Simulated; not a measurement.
TiNbB2: what symmetry allows forces and stress to be

```
Ti Nb B
1.0
     3.25173    0.00000    0.00335
     0.00468    1.73379    4.48502
     0.00468   -1.73379    4.48502
Ti Nb B
1 1 2
Direct
  0.05283 0.16241 0.16241
  0.51956 0.81871 0.81871
  0.44780 0.54641 0.54641
  0.97981 0.47247 0.47247
```

Method: DFT PBE, scalar-relativistic, plane waves, PAW.

Cutoff 420 eV; k points 14×14×14 on the computed 4-atom cell (Γ-centred); Gaussian smearing, width 0.10 eV; no spin polarisation.

This distorted cell has space group Cm, with 2 operations.

Q: Without a calculation: in which directions can each atom feel a force?

A: A force must be left unchanged by every operation that keeps its atom in place, so it lies in the space that those operations leave fixed. Atoms that the group maps onto each other feel forces of one size.
```
atom site symmetry operations at the site equivalent to atom allowed force (Cartesian)
 Ti1              m                       2                   1  in the plane normal to (0.00, 1.00, 0.00)
 Nb2              m                       2                   2  in the plane normal to (0.00, 1.00, 0.00)
  B3              m                       2                   3  in the plane normal to (0.00, 1.00, 0.00)
  B4              m                       2                   4  in the plane normal to (0.00, 1.00, 0.00)
```

That leaves 8 independent force components of 12, tied by 2 conditions that the forces sum to zero, so 6 remain. A relaxation in this cell that keeps the symmetry moves the atoms in these directions alone.

Q: And the stress tensor?

A: It must be invariant under the point group, which leaves 4 independent components: yz, xy vanish.

Q: Do the computed values obey this?

A: Yes. Forces (eV/Å):
```
Ti1 -1.287  0.000 -2.675
Nb2  0.071  0.000  4.399
B3   2.211  0.000  0.426
B4  -0.995  0.000 -2.150
```

Stress (GPa, compression positive, xx yy zz yz xz xy): -17.06 -16.41 -8.80 0.00 4.62 0.00. The program imposes the same operations on density, forces and stress, so this confirms the analysis and is no independent test of the calculation.

Time and hardware: the PBE single point behind this (4 atoms in its input) took 46 s of wall time on one thread (processor not recorded). The program was a development build.
